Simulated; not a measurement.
Crystal: SbAs.

```
Sb As
1.0
     2.01275    1.16206    3.61233
    -2.01275    1.16206    3.61233
     0.00000   -2.32412    3.61233
Sb As
1 1
Direct
  0.50000 0.50000 0.50000
  0.00000 0.00000 0.00000
```

Measurements of this composition are mostly on another form, of space group No. 160.

Base run:

| Item | Value |
| --- | --- |
| Program | unnamed code |
| Functional | LDA |
| Potentials or basis | built-in PAW |
| Cutoff | 420 eV (not typed: the program's choice for these potentials) |
| k mesh | 8 × 8 × 8 |
| Occupations | tetrahedron |
| Spin | no spin polarisation |

Its results: band gap on the k mesh none (metal or under the smearing width); pressure -5.2 GPa.

The run is repeated on the same cell with these changes: functional from LDA to PBE; occupations from tetrahedron to gaussian, width 0.02 eV. What comes out?

Band gap on the k mesh none (metal or under the smearing width); pressure -1.3 GPa.

Caveats: the PAW data sets come from PBE, with cores solved anew for the run's functional, which leaves a small shift of forces and pressure (some runs); with tetrahedron occupations forces and stress needn't match the slope of the energy (some runs).

Wall times with 2 atoms in the input: LDA single point, 4.4 s; PBE single point, 4.6 s. They ran on one thread of Intel Xeon at 2.3 GHz. The times give a sense of scale, and aren't a controlled comparison. The hosts were shared, and the program was a development build.
